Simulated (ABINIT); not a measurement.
Crystal: BaO.

```
Ba O
1.0
     3.81863    0.00000    0.00000
    -1.90932    3.30703    0.00000
     0.00000    0.00000    6.65420
Ba O
2 2
Cartesian
  1.9093 1.1023 4.9906
  0.0000 2.2047 1.6635
  0.0000 0.0000 0.0000
  0.0000 0.0000 3.3271
```

The cell comes from a database or a generator and needn't be the stable form of this composition.

Base run:

* Program: ABINIT 10.8.3 (patched build)
* Functional: PBE
* Potentials or basis: JTH PAW PBE v2.0
* Cutoff: 626 eV
* k mesh: 8 × 8 × 4
* Occupations: fermi-dirac, width 0.05 eV
* Spin: no spin polarisation

Its results: band gap on the k mesh 2.40 eV, indirect (least direct gap 2.47 eV); pressure 0.9 GPa.

**Question.** The run is repeated on the same cell with these changes: functional from PBE to LDA; potentials or basis from JTH PAW PBE v2.0 to JTH PAW LDA v2.0. What comes out?

**Answer.** Band gap on the k mesh 2.28 eV, indirect (least direct gap 2.35 eV); pressure -4.9 GPa.

Caveats: this set's barium file shifts pressures by 1.5 GPa and gaps by 0.1 eV against other sets; spin-orbit coupling is left out, which moves the levels of the heavy elements.

Wall times with 4 atoms in the input: PBE single point, 62 s; LDA band structure, 2 min. They ran on one thread of Arm Neoverse V2. Launch command: `abinit run.abi > log 2>&1`. The times give a sense of scale, and aren't a controlled comparison. The hosts were shared with other jobs, which can slow a run.
